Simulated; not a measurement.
input.yaml

```yaml
crystal:
  lattice:
    - [1.4725919176, 0.85020134, 5.1728483878]
    - [-1.4725919176, 0.85020134, 5.1728483878]
    - [0.0, -1.70040268, 5.1728483878]
  atoms:
    - { symbol: Na, position: [0.5, 0.5, 0.5] }
    - { symbol: Ni, position: [0.0, 0.0, 0.0], spin: 1.56 }
    - { symbol: O, position: [0.26896567, 0.26896567, 0.26896567], spin: -0.24 }
    - { symbol: O, position: [0.73103433, 0.73103433, 0.73103433], spin: -0.24 }
basis:
  ecutwfc: 420
kpoints:
  mp_grid: { grid: [18, 18, 18] }
hamiltonian:
  xc: pbe
  hubbard: { sites: [{ species: Ni, l: d, u_eff: 6.2 }] }
scf:
  occupations: { method: gaussian, width: 0.1 }
output:
  forces: true
  stress: true
  eigenvalues: true
  populations: true
magnetization:
  spin_polarized: true
```

Run as
```bash
dft run input.yaml --threads 1 --pin off --max-ram 2560MiB --backend cpu --events-out ev --progress --plain --runs-dir out
```

All numbers below come from DFT PBE+U, scalar-relativistic, plane waves, PAW.

From the run's log, abridged (iterations and final results):

```
SCF iter   1: F=—  HF=-8460.398966 eV  |F-HF|=—  |Δ(HF+E_count)|=         —  Δρ=2.41e-1 (↑8.73e-2 ↓2.41e-1) dr2=3.01e1  dr2_m=2.33e0  M=0.630 μB ∫|m|=0.638 μB  β_m=0.30  ethr=3.10e-3  ⟨swp⟩=5.4  Hψ=108360  notcnv=0
spin=Collinear: Kerker preconditioning applied to the charge; magnetization (m = ρ↑ − ρ↓) channel mixes plain (no charge-response kernel on spin).
SCF iter   2: F=—  HF=-8457.030260 eV  |F-HF|=—  |Δ(HF+E_count)|=    3.37e0  Δρ=5.62e-2 (↑4.84e-2 ↓5.62e-2) dr2=1.54e0  dr2_m=1.61e-1  M=1.000 μB ∫|m|=1.138 μB  β_m=0.30  ethr=3.10e-3  ⟨swp⟩=3.4  Hψ=73983  notcnv=0  defer=792
SCF iter   3: F=—  HF=-8457.361494 eV  |F-HF|=—  |Δ(HF+E_count)|=   3.31e-1  Δρ=3.91e-2 (↑2.37e-2 ↓3.91e-2) dr2=6.56e-1  dr2_m=8.00e-2  M=1.000 μB ∫|m|=1.185 μB  β_m=0.30  ethr=3.10e-3  ⟨swp⟩=2.9  Hψ=56239  notcnv=0  defer=945
SCF iter   4: F=—  HF=-8457.669828 eV  |F-HF|=—  |Δ(HF+E_count)|=   3.08e-1  Δρ=1.99e-2 (↑1.99e-2 ↓1.40e-2) dr2=1.57e-1  dr2_m=5.14e-2  M=1.000 μB ∫|m|=1.246 μB  β_m=0.30  ethr=1.68e-3  ⟨swp⟩=2.9  Hψ=65967  notcnv=0  defer=969
SCF iter   5: F=—  HF=-8457.877896 eV  |F-HF|=—  |Δ(HF+E_count)|=   2.08e-1  Δρ=2.97e-2 (↑1.59e-2 ↓2.97e-2) dr2=6.14e-1  dr2_m=5.43e-2  M=1.000 μB ∫|m|=1.346 μB  β_m=1.00  ethr=4.02e-4  ⟨swp⟩=2.7  Hψ=58134  notcnv=0  defer=969
SCF iter   6: F=—  HF=-8457.949248 eV  |F-HF|=—  |Δ(HF+E_count)|=   7.14e-2  Δρ=9.03e-3 (↑4.33e-3 ↓9.03e-3) dr2=9.18e-2  dr2_m=6.28e-3  M=1.000 μB ∫|m|=1.420 μB  β_m=1.00  ethr=4.02e-4  ⟨swp⟩=2.6  Hψ=59575  notcnv=0  defer=932
SCF iter   7: F=—  HF=-8458.019837 eV  |F-HF|=—  |Δ(HF+E_count)|=   7.06e-2  Δρ=1.20e-2 (↑1.20e-2 ↓8.02e-3) dr2=8.64e-2  dr2_m=1.51e-3  M=1.000 μB ∫|m|=1.451 μB  β_m=1.00  ethr=2.35e-4  ⟨swp⟩=2.2  Hψ=45542  notcnv=0  defer=930
SCF iter   8: F=—  HF=-8458.061704 eV  |F-HF|=—  |Δ(HF+E_count)|=   4.19e-2  Δρ=4.73e-3 (↑4.73e-3 ↓3.09e-3) dr2=4.56e-3  dr2_m=3.97e-3  M=1.000 μB ∫|m|=1.503 μB  β_m=1.00  ethr=2.22e-4  ⟨swp⟩=2.2  Hψ=50873  notcnv=0  defer=961
SCF iter   9: F=—  HF=-8458.093090 eV  |F-HF|=—  |Δ(HF+E_count)|=   3.14e-2  Δρ=5.39e-3 (↑1.05e-3 ↓5.39e-3) dr2=9.57e-3  dr2_m=2.12e-3  M=1.000 μB ∫|m|=1.548 μB  β_m=1.00  ethr=1.17e-5  ⟨swp⟩=2.0  Hψ=40385  notcnv=0  defer=960
SCF iter  10: F=—  HF=-8458.114349 eV  |F-HF|=—  |Δ(HF+E_count)|=   2.13e-2  Δρ=4.22e-3 (↑7.52e-4 ↓4.22e-3) dr2=5.45e-3  dr2_m=1.36e-3  M=1.000 μB ∫|m|=1.584 μB  β_m=0.30  ethr=1.17e-5  ⟨swp⟩=2.0  Hψ=40739  notcnv=0  defer=959
Mixer restart at iter 10: flushing history
spin-set hold released at iteration 10 (site moments contracting): the magnetisation degrees of freedom join the quasi-Newton model from the next iteration; the mixer history was flushed
SCF iter  11: F=—  HF=-8458.132532 eV  |F-HF|=—  |Δ(HF+E_count)|=   1.82e-2  Δρ=4.65e-3 (↑1.22e-3 ↓4.65e-3) dr2=4.46e-3  dr2_m=2.90e-3  M=1.000 μB ∫|m|=1.611 μB  β_m=0.44  ethr=1.17e-5  ⟨swp⟩=1.7  Hψ=34506  notcnv=0  defer=955
SCF iter  12: F=—  HF=-8458.160192 eV  |F-HF|=—  |Δ(HF+E_count)|=   2.77e-2  Δρ=3.65e-3 (↑2.19e-3 ↓3.65e-3) dr2=2.30e-3  dr2_m=2.94e-3  M=1.000 μB ∫|m|=1.699 μB  β_m=0.78  ethr=1.14e-5  ⟨swp⟩=2.1  Hψ=45490  notcnv=0  defer=955
SCF iter  13: F=—  HF=-8458.164340 eV  |F-HF|=—  |Δ(HF+E_count)|=   4.15e-3  Δρ=2.44e-3 (↑2.44e-3 ↓1.98e-3) dr2=4.25e-3  dr2_m=2.99e-5  M=1.000 μB ∫|m|=1.755 μB  β_m=0.64  ethr=5.90e-6  ⟨swp⟩=2.0  Hψ=54458  notcnv=0  defer=968
SCF iter  14: F=—  HF=-8458.163512 eV  |F-HF|=—  |Δ(HF+E_count)|=   8.29e-4  Δρ=4.94e-4 (↑2.87e-4 ↓4.94e-4) dr2=2.49e-4  dr2_m=3.67e-5  M=1.000 μB ∫|m|=1.751 μB  β_m=0.77  ethr=5.90e-6  ⟨swp⟩=2.0  Hψ=52592  notcnv=0  defer=969
SCF iter  15: F=—  HF=-8458.163528 eV  |F-HF|=—  |Δ(HF+E_count)|=   1.65e-5  Δρ=1.55e-4 (↑1.42e-4 ↓1.55e-4) dr2=8.80e-5  dr2_m=2.05e-6  M=1.000 μB ∫|m|=1.757 μB  β_m=0.89  ethr=6.40e-7  ⟨swp⟩=1.5  Hψ=31179  notcnv=0  defer=969
SCF iter  16: F=—  HF=-8458.163519 eV  |F-HF|=—  |Δ(HF+E_count)|=   8.90e-6  Δρ=1.68e-4 (↑1.63e-4 ↓1.68e-4) dr2=5.90e-5  dr2_m=3.97e-7  M=1.000 μB ∫|m|=1.758 μB  β_m=0.94  ethr=2.26e-7  ⟨swp⟩=2.1  Hψ=35671  notcnv=0  defer=969
SCF iter  17: F=—  HF=-8458.163511 eV  |F-HF|=—  |Δ(HF+E_count)|=   8.31e-6  Δρ=9.83e-5 (↑9.83e-5 ↓7.18e-5) dr2=1.18e-5  dr2_m=3.23e-7  M=1.000 μB ∫|m|=1.758 μB  β_m=0.85  ethr=1.51e-7  ⟨swp⟩=2.1  Hψ=36022  notcnv=0  defer=969
SCF iter  18: F=—  HF=-8458.163508 eV  |F-HF|=—  |Δ(HF+E_count)|=   2.80e-6  Δρ=3.00e-5 (↑3.00e-5 ↓2.60e-5) dr2=6.05e-7  dr2_m=2.30e-8  M=1.000 μB ∫|m|=1.758 μB  β_m=0.93  ethr=3.03e-8  ⟨swp⟩=2.0  Hψ=39020  notcnv=0  defer=969
SCF iter  19: F=-8458.163508 eV  HF=-8458.163508 eV  |F-HF|=6.43e-9  |Δ(HF+E_count)|=   1.76e-7  Δρ=7.25e-6 (↑4.78e-6 ↓7.25e-6) dr2=3.98e-8  dr2_m=3.64e-9  M=1.000 μB ∫|m|=1.758 μB  β_m=0.96  ethr=2.56e-10  ⟨swp⟩=6.8  Hψ=132938  notcnv=0
SCF iter  20: F=-8458.163508 eV  HF=-8458.163508 eV  |F-HF|=1.20e-9  |Δ(HF+E_count)|=   1.09e-8  Δρ=2.30e-6 (↑2.02e-6 ↓2.30e-6) dr2=4.99e-9  dr2_m=1.05e-10  M=1.000 μB ∫|m|=1.758 μB  ethr=1.02e-10  ⟨swp⟩=1.9  Hψ=84913  notcnv=0
SCF 1 converged in 20 iterations: F = -8458.163508 eV  dr2 = 4.99e-9
the search or the solves at the SCF's close seem to have found levels that the self-consistency loop had missed (the run counts 1). By its estimate they hold under 1e-12 electrons; where the run keeps them, the occupations were computed again with them
SCF converged after 20 iterations
an eigenvalue changed by more than its tolerance at an iteration that met the thresholds in force, so the SCF went on 1 time: the last check found none over its tolerance
Magnetization: 1.0000 μB (20.0000 up, 19.0000 down)
Absolute magnetization: 1.7581 μB (∫|ρ↑−ρ↓|, with the PAW one-centre terms)
Spin contamination: 0.3127 ħ² per cell (⟨S²⟩ above its minimum at these occupations)
Per-site moments (μB) at R_I (Å): [(0.00414230, 0.95959471), (1.30322146, 0.81348885), (-0.16792119, 0.81348885), (-0.16792119, 0.81348885)]
Free energy (F): -8458.163508 eV
Harris-Foulkes:  -8458.163508 eV  (|F-HF|=1.20e-9)
Internal energy: -8458.151967 eV  (E = F + TS)
E sigma→0 (E₀):  -8458.157738 eV
Entropy (-TS):   -0.011541 eV (-2.885 meV/atom)
Fermi energy:    9.397354 eV
--- Per-component energies (eV) ---
  E_band       = -593.372904
  E_kinetic    = 748.826100
  E_local      = -6220.443145  (includes V_loc(G=0)·N_el)
  E_nonlocal   = 847.131135
  E_hartree    = 2513.762986
  E_xc         = -271.281978
  E_vxc        = -347.696686  (∫ρ·V_xc dr)
  E_hubbard    = 1.742668  (on-site DFT+U / exact-exchange correction)
  E_vhub       = -21.997407  (the Hubbard potential's part of the band-sum identity)
  E_paw        = -2204.548318  (= ΣΔE_a)
  E_vpaw       = -626.726357  (= ΣTr[D̂ρ^β])
  E_aug_tail   = 0.005517  (compensation charges beyond the density's cutoff)
  E_ewald      = -3873.346932
  E_smearing   = -0.011541  (= −TS)
--- Forces (eV/Å), atoms counted from 1 ---
  atom   1  Na     0.00000000     0.00000000     0.00000000
  atom   2  Ni     0.00000000     0.00000000     0.00000000
  atom   3  O      0.00000000     0.00000000    -0.73902494
  atom   4  O      0.00000000     0.00000000     0.73902494
--- Stress (GPa, compression-positive) ---
       12.740350       0.000000       0.000000
        0.000000      12.740350       0.000000
        0.000000       0.000000      11.414311
  P = ⅓ Tr σ = 12.2983 GPa (122.983 kbar)
--- Band table (eV; the first three rows and the last of 1160) ---
  k-point 0 ↑: bands = ["-94.7139", "-55.1318", "-55.1318", "-54.9350", "-40.6533", "-12.6609", "-12.4768", "-12.4768", "-9.1855", "-7.3603", "2.6088", "2.7306", "2.7306", "4.5662", "4.5662", "6.7790", "8.2372", "8.4017", "8.4017", "10.0273", "10.0273", "13.9034", "17.8422", "19.9919", "26.4689"]
  k-point 1 ↑: bands = ["-94.7138", "-55.1325", "-55.1320", "-54.9349", "-40.6524", "-12.6572", "-12.4874", "-12.4786", "-9.1495", "-7.3690", "2.6487", "2.7379", "2.7519", "4.5383", "4.5519", "6.7556", "8.2600", "8.2810", "8.3887", "9.9130", "10.0079", "14.0648", "17.9790", "20.0367", "26.0814"]
  k-point 2 ↑: bands = ["-94.7136", "-55.1347", "-55.1325", "-54.9346", "-40.6498", "-12.6464", "-12.5174", "-12.4839", "-9.0451", "-7.3934", "2.7195", "2.8061", "2.8123", "4.4519", "4.5153", "6.6761", "7.9844", "8.3356", "8.3408", "9.5895", "9.9605", "14.5010", "18.3423", "20.1689", "25.2271"]
  k-point 579 ↓: bands = ["-92.9741", "-53.3835", "-53.3835", "-53.3419", "-40.6483", "-12.7012", "-12.4718", "-12.4718", "-9.1369", "-7.9157", "3.3550", "4.6632", "4.6632", "6.7500", "6.7500", "6.8701", "7.5900", "7.9766", "7.9766", "13.1183", "13.1183", "15.9071", "16.5712", "19.5867", "26.2625"]
Occupation matrices written to <dir>
--- Löwdin populations: 4 sites ---
  site symbol q [e]    m [muB]
     0     Na      8.2731     0.0146
     1     Ni     16.7624     1.3248
     2      O      6.9051    -0.1756
     3      O      6.9051    -0.1756
  spilling = 0.003958 (of n_electrons = 39.000000)
```

Self-consistency was reached.

The run took 2.6 min on 1 thread of Arm Neoverse V1, on a shared host, peak memory 1.3 GiB.

The state reached may not be the lowest one. The cell holds one magnetic atom, so it can only be ferromagnetic; an antiferromagnetic order may lie lower.